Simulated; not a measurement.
A surface is cut from this relaxed crystal of ReB₂:

```
CELL_PARAMETERS angstrom
2.88957 0.00000 0.00000
-1.44478 2.50244 0.00000
0.00000 0.00000 7.45626
ATOMIC_POSITIONS crystal
Re 0.33333 0.66667 0.25000
Re 0.66667 0.33333 0.75000
B 0.33333 0.66667 0.54810
B 0.66667 0.33333 0.04810
B 0.33333 0.66667 0.95190
B 0.66667 0.33333 0.45190
```

Miller indices refer to the conventional cell of P6_3/mmc (No. 194), a = 2.890 Å, b = 2.890 Å, c = 7.456 Å, α = 90.00°, β = 90.00°, γ = 120.00°.

The (001) slab of 13 planes, 14.9 Å thick with 15 Å of vacuum as cut; outer planes Re (top) and Re (bottom).

These are results of DFT PBEsol, scalar-relativistic, plane waves, PAW, not measurements. Cutoff 420 eV; k points 12×12×1 on the computed 13-atom cell (Γ-centred); Gaussian smearing, width 0.10 eV; no spin polarisation. A dipole correction removes the field between periodic images along c.

The slab isn't stoichiometric (Re5B8), so its surface energy depends on the chemical potentials; it is given with the excess atoms taken from the element's standard state, a limit at which the compound may itself be unstable, so the figure can be too low.

Results for the relaxed slab:

| Item | Value |
| --- | --- |
| Surface energy with the excess atoms taken from the elements | 3.65 J/m² |
| Work function | 4.48 eV |

Relaxation lowers the energy by 0.253 J/m² a face; the largest move is 0.088 Å.

```
plane (bottom to top) atoms spacing to next, bulk (Å) relaxed (Å) change (%)
                    1     Re                      1.505        1.398        -7.1
                    2      B                      0.717        0.729        +1.6
                    3      B                      1.505        1.505         0.0
                    4     Re                      1.505        1.522        +1.1
                    5      B                      0.717        0.719        +0.2
                    6      B                      1.505        1.494        -0.7
                    7     Re                      1.505        1.494        -0.7
                    8      B                      0.717        0.719        +0.2
                    9      B                      1.505        1.522        +1.1
                   10     Re                      1.505        1.505         0.0
                   11      B                      0.717        0.729        +1.6
                   12      B                      1.505        1.398        -7.1
                   13     Re
```

Spin-orbit coupling is left out, which matters for the bands of heavy elements.

Time and hardware: 6 of the runs behind this (inputs of 2 to 13 atoms) needed 0.59 s to 2.2 min of wall time each (median 9.6 s), on 1 to 8 threads of Intel Xeon 6975P-C (Granite Rapids), where recorded. Among them: PBEsol cell relaxation (6 atoms), 9.9 s on 2 threads; PBEsol single point (2 runs, 6 to 13 atoms), 5 to 35 s each on one thread; PBEsol relaxation (13 atoms), 2.2 min on one thread. Launch command of the longest: `dft run input.yaml --threads 1 --pin off --max-ram 3072MiB --backend cpu --events-out ev --progress --plain --runs-dir out`. This isn't a like-for-like benchmark. Some hosts were shared, and the program was a development build.
